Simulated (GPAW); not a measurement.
Crystal: Ti3Al.

```
Ti Al
1.0
     2.92754    0.00000    0.00000
    -1.46377    2.53533    0.00000
     0.00000    0.00000    9.22636
Ti Al
3 1
Direct
  0.33333 0.66667 0.24941
  0.33333 0.66667 0.75059
  0.66667 0.33333 0.00000
  0.66667 0.33333 0.50000
```

The cell comes from a database or a generator and needn't be the stable form of this composition.

| Item | Value |
| --- | --- |
| Program | GPAW 26.7.0 |
| Task | relaxation of cell and atoms |
| Functional | PBEsol |
| Dispersion | D3 |
| Potentials or basis | PAW data sets generated in the run's folder for this functional |
| Cutoff | 600 eV |
| Basis | pw |
| k mesh | 8 × 8 × 2 |
| Occupations | fermi-dirac, width 0.05 eV |
| Spin | no spin polarisation |

At the start: pressure -7.4 GPa; volume 17.12 Å³/atom.

How do energy, volume and symmetry change on relaxing?

Over 4 steps the energy falls by 23.1 meV/atom and the volume is 16.00 Å³/atom (-6.6 %); space group P-6m2 (No. 187, to 0.05 Å).

Step by step:
```
step  energy change (eV)  largest force (eV/Å)  pressure (GPa)  volume (Å³)
   1              0.0000                0.0559           -7.41        68.48
   2             -0.0232                0.0473           -6.58        67.90
   3             -0.0911                0.0242            0.40        63.76
   4             -0.0923                0.0175           -0.04        63.99
```

Final structure:
```xyz
4
Lattice="2.8639 0.0000 0.0000 -1.4319 2.4802 0.0000 0.0000 0.0000 9.0083" Properties=species:S:1:pos:R:3 pbc="T T T"
Ti    0.0000    1.6535    2.2410
Ti    0.0000    1.6535    6.7673
Ti    1.4319    0.8267    0.0000
Al    1.4319    0.8267    4.5042
```

Caveat: the real-space grid changes only in steps as the cell moves; pairwise dispersion overbinds metals, which lowers pressure and volume.

The PBEsol+D3 cell relaxation behind this (4 atoms in its input) took 68 s of wall time on one thread of AMD EPYC 9R45 (Zen 5). The host was shared with other jobs, which can slow a run.
